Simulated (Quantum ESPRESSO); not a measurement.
# LaCoO3 (R-3c) in Quantum ESPRESSO: runs at scaled volumes

Single points of LaCoO3 at other volumes, in PBE.

Program: Quantum ESPRESSO 7.5. These are calculated values, not measurements. Logs are shortened: lines on timing, memory, paths and dates and some standing lists are left out, and cuts for length are marked.

### Step 1. The crystal as given

It takes space group R-3c (No. 167, trigonal). Conventional cell: a = 5.311 Å, b = 5.311 Å, c = 12.720 Å, α = 90.00°, β = 90.00°, γ = 120.00°. Around La (site symmetry 32) lie 9 O at 2.38 to 2.63 Å. Around Co (site symmetry -3) lie 6 O at 1.88 Å. Around O (site symmetry 2) lie 2 Co at 1.88 Å.

### Step 2. Single point, PBE, collinear spin, ferromagnetic start, 10.36 Å³/atom

Contents of pw.in:

```
&CONTROL
  calculation = 'scf'
  prefix = 'pwscf'
  outdir = './tmp'
  pseudo_dir = './pseudo'
  tstress = .true.
  disk_io = 'nowf'
/
&SYSTEM
  ibrav = 0
  nat = 10
  ntyp = 3
  ecutwfc = 55
  ecutrho = 440
  nbnd = 63
  occupations = 'smearing'
  smearing = 'fd'
  degauss = 0.00367493
  nspin = 2
  starting_magnetization(1) = 0
  starting_magnetization(2) = 0.1176
  starting_magnetization(3) = 0
/
&ELECTRONS
  conv_thr = 2d-09
  electron_maxstep = 120
  mixing_beta = 0.3
/
ATOMIC_SPECIES
La   138.9055 La.paw.z_11.atompaw.wentzcovitch.v1.2.upf
Co    58.9332 Co_pbe_v1.2.uspp.F.UPF
O     15.9990 O.pbe-n-kjpaw_psl.0.1.UPF
CELL_PARAMETERS angstrom
   2.6553300412    1.5330555140    4.2401199957
  -2.6553300412    1.5330555140    4.2401199957
   0.0000000000   -3.0661110282    4.2401199957
ATOMIC_POSITIONS crystal
La     0.7500000000    0.7500000000    0.7500000000
La     0.2500000000    0.2500000000    0.2500000000
Co     0.5000000000    0.5000000000    0.5000000000
Co     0.0000000000    0.0000000000    0.0000000000
O      0.6978500000    0.2500000000    0.8021500000
O      0.2500000000    0.8021500000    0.6978500000
O      0.8021500000    0.6978500000    0.2500000000
O      0.3021500000    0.7500000000    0.1978500000
O      0.7500000000    0.1978500000    0.3021500000
O      0.1978500000    0.3021500000    0.7500000000
K_POINTS automatic
6 6 6 0 0 0
```

Potentials or basis: SSSP 1.3 efficiency PBE.

Launch:

```bash
OMP_NUM_THREADS=1 mpirun -n 2 pw.x -nk 2 -in pw.in > pw.out
```

pw.out:

```text
This program is part of the open-source Quantum ESPRESSO suite
     for quantum simulation of materials; please cite
         "P. Giannozzi et al., J. Phys.:Condens. Matter 21 395502 (2009);
         "P. Giannozzi et al., J. Phys.:Condens. Matter 29 465901 (2017);
         "P. Giannozzi et al., J. Chem. Phys. 152 154105 (2020);
     in publications or presentations arising from this work. More details at

     file La.paw.z_11.atompaw.wentzcovitch.v1.2.upf: wavefunction(s)  6S 0P 5D 0D 4F 0F renormalized
     file O.pbe-n-kjpaw_psl.0.1.UPF: wavefunction(s)  2P renormalized
     Message from routine setup:
     using ibrav=0 with symmetry is DISCOURAGED, use correct ibrav instead

     K-points division:     npool     =       2
     Subspace diagonalization in iterative solution of the eigenvalue problem:
     a serial algorithm will be used

     G-vector sticks info
     --------------------
     sticks:   dense  smooth     PW     G-vecs:    dense   smooth      PW
     Sum        2981    1503    437               108791    38539    6129

     Using Slab Decomposition

     bravais-lattice index     =            0
     lattice parameter (alat)  =       9.8881  a.u.
     unit-cell volume          =     698.8796 (a.u.)^3
     number of atoms/cell      =           10
     number of atomic types    =            3
     number of electrons       =        92.00
     number of Kohn-Sham states=           63
     kinetic-energy cutoff     =      55.0000  Ry
     charge density cutoff     =     440.0000  Ry
     scf convergence threshold =      2.0E-09
     mixing beta               =       0.3000
     number of iterations used =            8  plain     mixing
     Exchange-correlation= SLA  PW   PBX  PBC
                           (   1   4   3   4   0   0   0)

     celldm(1)=   9.888100  celldm(2)=   0.000000  celldm(3)=   0.000000
     celldm(4)=   0.000000  celldm(5)=   0.000000  celldm(6)=   0.000000

     crystal axes: (cart. coord. in units of alat)
               a(1) = (   0.507463   0.292984   0.810334 )
               a(2) = (  -0.507463   0.292984   0.810334 )
               a(3) = (   0.000000  -0.585968   0.810334 )

     reciprocal axes: (cart. coord. in units 2 pi/alat)
               b(1) = (  0.985293  0.568859  0.411353 )
               b(2) = ( -0.985293  0.568859  0.411353 )
               b(3) = ( -0.000000 -1.137719  0.411353 )

     PseudoPot. # 1 for La read from file:
     La.paw.z_11.atompaw.wentzcovitch.v1.2.upf
     Pseudo is Projector augmented-wave + core cor, Zval = 11.0
     Generated using ATOMPAW code
     Shape of augmentation charge: BESSEL
     Using radial grid of 1101 points,  8 beta functions with:
                l(1) =   0
                l(2) =   0
                l(3) =   1
                l(4) =   1
                l(5) =   2
                l(6) =   2
                l(7) =   3
                l(8) =   3
     Q(r) pseudized with 0 coefficients

     PseudoPot. # 2 for Co read from file:
     Co_pbe_v1.2.uspp.F.UPF
     Pseudo is Ultrasoft + core correction, Zval = 17.0
     Generated by new atomic code, or converted to UPF format
     Using radial grid of  863 points,  6 beta functions with:
                l(1) =   0
                l(2) =   0
                l(3) =   1
                l(4) =   1
                l(5) =   2
                l(6) =   2
     Q(r) pseudized with  8 coefficients,  rinner =    1.200   1.200   1.200
                                                       1.200   1.200

     PseudoPot. # 3 for O  read from file:
     O.pbe-n-kjpaw_psl.0.1.UPF
     Pseudo is Projector augmented-wave + core cor, Zval =  6.0
[... 482 lines left out ...]

 ------ SPIN UP ------------

          k = 0.0000 0.0000 0.0000 (  4825 PWs)   bands (ev):

   -80.3363 -80.3362 -43.6649 -43.6649 -43.6629 -43.6629 -43.5773 -43.5754
   -16.0327 -15.6924  -4.3034  -3.3838  -3.3838  -3.2741  -3.2741  -3.0827
    -0.3950   0.0001   0.0001   0.3804   0.5175   0.5175   7.2550   9.1442
     9.1442  10.0158  10.0158  10.2526  10.4949  10.4949  10.6048  11.8750
    12.1425  12.1425  12.6708  12.7411  12.7411  13.3364  13.3364  13.3968
    13.3968  13.5539  13.5984  14.6863  14.6863  15.3135  15.4701  15.4701
    18.3112  18.3112  18.5799  18.5799  19.1051  19.1051  19.1563  19.2567
    19.3319  19.4491  19.4968  19.4969  19.5619  19.5784  19.6878
[... 135 lines left out ...]
   -80.3363 -80.3362 -43.6647 -43.6647 -43.6630 -43.6630 -43.5772 -43.5756
   -16.0061 -15.7116  -4.3620  -3.4300  -3.4300  -3.3971  -3.3018  -3.3018
     0.0184   0.1007   0.1007   0.5994   0.5994   0.6001   7.4932   9.2005
     9.2005   9.8863   9.9555   9.9555  10.2947  10.4624  10.4624  11.6479
    11.6479  11.9608  12.5549  12.5549  12.6616  12.7529  13.1735  13.1735
    13.7172  13.7172  13.9408  14.9183  14.9183  15.2094  15.4822  15.4822
    18.2715  18.2715  18.5522  18.5522  19.1018  19.1018  19.1587  19.2600
    19.3016  19.4950  19.4950  19.5012  19.5430  19.5692  19.5692

          k = 0.0000-0.1896 0.2742 (  4817 PWs)   bands (ev):

   -80.3363 -80.3362 -43.6648 -43.6643 -43.6634 -43.6630 -43.5770 -43.5758
   -15.9675 -15.7411  -4.4789  -3.9038  -3.5331  -3.3489  -3.2461  -3.1994
     0.0971   0.2573   0.5299   0.5611   0.7717   0.9314   7.7775   9.2679
     9.3012   9.3772   9.7323   9.9366   9.9393  10.4024  10.4956  11.0234
    11.2609  11.9380  12.0213  12.5713  12.5853  12.6305  12.7901  13.1680
    13.9278  14.0344  14.1397  14.8313  14.9989  15.0644  15.4572  15.9858
    17.6213  18.2173  18.7605  18.7930  19.0607  19.1079  19.1864  19.2729
    19.3069  19.4029  19.4297  19.4343  19.5046  19.5420  19.6203
[... 91 lines left out ...]
   -80.3363 -80.3362 -43.6648 -43.6644 -43.6633 -43.6630 -43.5765 -43.5762
   -15.8699 -15.8149  -4.8814  -4.4407  -3.7783  -3.4446  -3.1023  -2.8871
     0.5728   0.6531   0.7120   0.9200   1.1964   1.4572   8.1598   8.4126
     8.9584   9.2662   9.4954   9.5957   9.8602   9.8916  10.3623  10.8242
    11.1193  11.2094  11.8082  11.9638  12.2408  12.3650  12.6359  13.1937
    13.9246  14.4971  14.5872  14.6150  14.8440  14.9045  15.4404  15.7363
    17.1896  18.0550  19.0075  19.0124  19.0625  19.1944  19.2557  19.2954
    19.3062  19.3257  19.3914  19.4096  19.4444  19.4572  19.4966

          k = 0.6569-0.0000-0.2057 (  4822 PWs)   bands (ev):

   -80.3363 -80.3363 -43.6645 -43.6645 -43.6633 -43.6633 -43.5764 -43.5764
   -15.8446 -15.8446  -4.6475  -4.6475  -3.5813  -3.5813  -2.9642  -2.9642
     0.3889   0.3889   0.9139   0.9139   1.2740   1.2740   8.2831   8.2831
     9.4114   9.4114   9.4725   9.4725   9.7629   9.7629  10.5311  10.5311
    11.3017  11.3017  11.7202  11.7202  12.3712  12.3712  13.0155  13.0155
    14.2901  14.2901  14.5612  14.5612  14.8585  14.8585  15.8223  15.8223
    17.5302  17.5302  19.0125  19.0125  19.0886  19.0886  19.2453  19.2453
    19.3153  19.3153  19.3903  19.3904  19.4469  19.4469  19.5581
[... 69 lines left out ...]
   -80.3363 -80.3363 -43.6639 -43.6639 -43.6639 -43.6639 -43.5764 -43.5764
   -15.8478 -15.8478  -4.3035  -4.3035  -3.4725  -3.4725  -3.4725  -3.4725
     0.6239   0.6239   0.6239   0.6239   1.1863   1.1863   8.5144   8.5144
     9.5504   9.5504   9.5504   9.5504  10.2880  10.2880  10.5549  10.5549
    10.5549  10.5549  12.3882  12.3882  12.3882  12.3882  12.4325  12.4325
    14.5632  14.5632  14.5968  14.5968  14.5968  14.5968  16.7815  16.7815
    16.7815  16.7815  19.0917  19.0917  19.0917  19.0917  19.2235  19.2235
    19.3091  19.3091  19.4076  19.4076  19.4076  19.4076  19.6315

 ------ SPIN DOWN ----------

          k = 0.0000 0.0000 0.0000 (  4825 PWs)   bands (ev):

   -80.3362 -80.3361 -43.6648 -43.6648 -43.6628 -43.6628 -43.5772 -43.5753
   -16.0327 -15.6924  -4.3034  -3.3839  -3.3839  -3.2741  -3.2741  -3.0828
    -0.3950   0.0001   0.0001   0.3804   0.5175   0.5175   7.2550   9.1442
     9.1442  10.0158  10.0158  10.2526  10.4949  10.4949  10.6048  11.8749
    12.1424  12.1424  12.6707  12.7411  12.7411  13.3364  13.3364  13.3968
    13.3968  13.5539  13.5984  14.6864  14.6864  15.3135  15.4701  15.4701
    18.3112  18.3112  18.5800  18.5800  19.1051  19.1051  19.1563  19.2567
    19.3319  19.4491  19.4968  19.4970  19.5619  19.5784  19.6878
[... 135 lines left out ...]
   -80.3362 -80.3361 -43.6647 -43.6647 -43.6629 -43.6629 -43.5771 -43.5755
   -16.0061 -15.7116  -4.3620  -3.4301  -3.4301  -3.3972  -3.3018  -3.3018
     0.0184   0.1007   0.1007   0.5994   0.5994   0.6001   7.4932   9.2005
     9.2005   9.8863   9.9555   9.9555  10.2947  10.4624  10.4624  11.6478
    11.6478  11.9607  12.5549  12.5549  12.6616  12.7529  13.1734  13.1734
    13.7172  13.7172  13.9408  14.9184  14.9184  15.2094  15.4822  15.4822
    18.2716  18.2716  18.5523  18.5523  19.1018  19.1018  19.1587  19.2600
    19.3016  19.4950  19.4950  19.5010  19.5430  19.5692  19.5692

          k = 0.0000-0.1896 0.2742 (  4817 PWs)   bands (ev):

   -80.3362 -80.3361 -43.6647 -43.6643 -43.6633 -43.6629 -43.5769 -43.5757
   -15.9674 -15.7411  -4.4789  -3.9038  -3.5332  -3.3490  -3.2462  -3.1995
     0.0971   0.2573   0.5299   0.5611   0.7717   0.9314   7.7775   9.2679
     9.3012   9.3772   9.7323   9.9365   9.9393  10.4024  10.4956  11.0234
    11.2608  11.9380  12.0213  12.5712  12.5853  12.6304  12.7901  13.1680
    13.9278  14.0344  14.1397  14.8314  14.9989  15.0644  15.4572  15.9859
    17.6214  18.2174  18.7605  18.7930  19.0608  19.1079  19.1864  19.2729
    19.3070  19.4029  19.4297  19.4342  19.5046  19.5421  19.6042
[... 91 lines left out ...]
   -80.3362 -80.3362 -43.6647 -43.6644 -43.6633 -43.6629 -43.5764 -43.5761
   -15.8699 -15.8149  -4.8814  -4.4407  -3.7783  -3.4447  -3.1023  -2.8872
     0.5728   0.6531   0.7120   0.9200   1.1964   1.4572   8.1598   8.4126
     8.9584   9.2662   9.4954   9.5957   9.8602   9.8916  10.3623  10.8242
    11.1193  11.2094  11.8082  11.9638  12.2407  12.3650  12.6359  13.1937
    13.9247  14.4971  14.5873  14.6150  14.8440  14.9045  15.4405  15.7364
    17.1897  18.0551  19.0075  19.0125  19.0626  19.1944  19.2557  19.2954
    19.3062  19.3257  19.3914  19.4096  19.4443  19.4572  19.4961

          k = 0.6569-0.0000-0.2057 (  4822 PWs)   bands (ev):

   -80.3362 -80.3362 -43.6644 -43.6644 -43.6632 -43.6632 -43.5763 -43.5763
   -15.8445 -15.8445  -4.6475  -4.6475  -3.5814  -3.5814  -2.9642  -2.9642
     0.3889   0.3889   0.9139   0.9139   1.2740   1.2740   8.2831   8.2831
     9.4114   9.4114   9.4725   9.4725   9.7629   9.7629  10.5311  10.5311
    11.3017  11.3017  11.7201  11.7201  12.3712  12.3712  13.0155  13.0155
    14.2901  14.2901  14.5612  14.5612  14.8585  14.8585  15.8224  15.8224
    17.5303  17.5303  19.0125  19.0125  19.0886  19.0886  19.2453  19.2453
    19.3153  19.3153  19.3904  19.3904  19.4469  19.4469  19.5581
[... 69 lines left out ...]
   -80.3362 -80.3362 -43.6638 -43.6638 -43.6638 -43.6638 -43.5763 -43.5763
   -15.8478 -15.8478  -4.3035  -4.3035  -3.4726  -3.4726  -3.4726  -3.4726
     0.6239   0.6239   0.6239   0.6239   1.1863   1.1863   8.5144   8.5144
     9.5504   9.5504   9.5504   9.5504  10.2880  10.2880  10.5549  10.5549
    10.5549  10.5549  12.3882  12.3882  12.3882  12.3882  12.4325  12.4325
    14.5632  14.5632  14.5968  14.5968  14.5968  14.5968  16.7816  16.7816
    16.7816  16.7816  19.0917  19.0917  19.0917  19.0917  19.2236  19.2236
    19.3091  19.3091  19.4076  19.4076  19.4076  19.4076  19.6315

     the Fermi energy is    15.2227 ev

!    total energy              =   -1764.16729330 Ry
     estimated scf accuracy    <          1.0E-09 Ry
     smearing contrib. (-TS)   =      -0.00129915 Ry
     internal energy E=F+TS    =   -1764.16599415 Ry

     The total energy is F=E-TS. E is the sum of the following terms:
     one-electron contribution =    -456.87587918 Ry
     hartree contribution      =     298.09660942 Ry
     xc contribution           =    -137.21168993 Ry
     ewald contribution        =    -623.84615177 Ry
     one-center paw contrib.   =    -844.32888268 Ry

     total magnetization       =     0.00 Bohr mag/cell
     absolute magnetization    =     0.00 Bohr mag/cell

     convergence has been achieved in  32 iterations

     Computing stress (Cartesian axis) and pressure

     negative rho (up, down):  1.879E-04 1.879E-04
          total   stress  (Ry/bohr**3)                   (kbar)     P=      187.69
   0.00130914  -0.00000000   0.00000000          192.58       -0.00        0.00
   0.00000000   0.00130914   0.00000000            0.00      192.58        0.00
  -0.00000000   0.00000000   0.00120945           -0.00        0.00      177.92

=------------------------------------------------------------------------------=
   JOB DONE.
=------------------------------------------------------------------------------=
```

It took 15 min on 2 MPI ranks of Intel Xeon Platinum 8375C at 2.90GHz (Ice Lake), shared host; peak memory 1.6 GiB.

Results:

- Free energy: -24002.7188 eV
- Pressure: 18.8 GPa
- Band gap on the k mesh: none (metal or under the smearing width)
- Net moment: 0.00 μB per cell
- Absolute moment: 0.00 μB per cell
- Valence electrons inside the program's atomic spheres: La 6.26; Co 14.05; O 5.25

Caveat: the starting moments collapsed, and a magnetic state may lie lower; semilocal functionals often make such compounds metallic where correlation or magnetic order opens a gap, which also shifts bond lengths.

### Step 3. Single point, PBE, collinear spin, ferromagnetic start, 10.58 Å³/atom

pw.in, as its differences from that of step 2:

```diff
@@ -33,5 +33,5 @@
 CELL_PARAMETERS angstrom
-   2.6553300412    1.5330555140    4.2401199957
-  -2.6553300412    1.5330555140    4.2401199957
-   0.0000000000   -3.0661110282    4.2401199957
+   2.6740301647    1.5438520353    4.2699809795
+  -2.6740301647    1.5438520353    4.2699809795
+   0.0000000000   -3.0877040708    4.2699809795
 ATOMIC_POSITIONS crystal
```

Potentials or basis: SSSP 1.3 efficiency PBE.

Launch:

```bash
OMP_NUM_THREADS=1 mpirun -n 2 pw.x -nk 2 -in pw.in > pw.out
```

It took 36 min on 2 MPI ranks of Intel Xeon Platinum 8375C at 2.90GHz (Ice Lake), shared host; peak memory 1.6 GiB.

The run converged. Its results:

```yaml
Free_energy: -24002.9416 eV
Pressure: 13.2 GPa
Band_gap_on_the_k_mesh: none (metal or under the smearing width)
Net_moment: 0.00 μB per cell
Absolute_moment: 0.00 μB per cell
Valence_electrons_inside_the_program's_atomic_spheres: La 6.31; Co 14.08; O 5.27
```

Caveat: the starting moments collapsed, and a magnetic state may lie lower; semilocal functionals often make such compounds metallic where correlation or magnetic order opens a gap, which also shifts bond lengths.
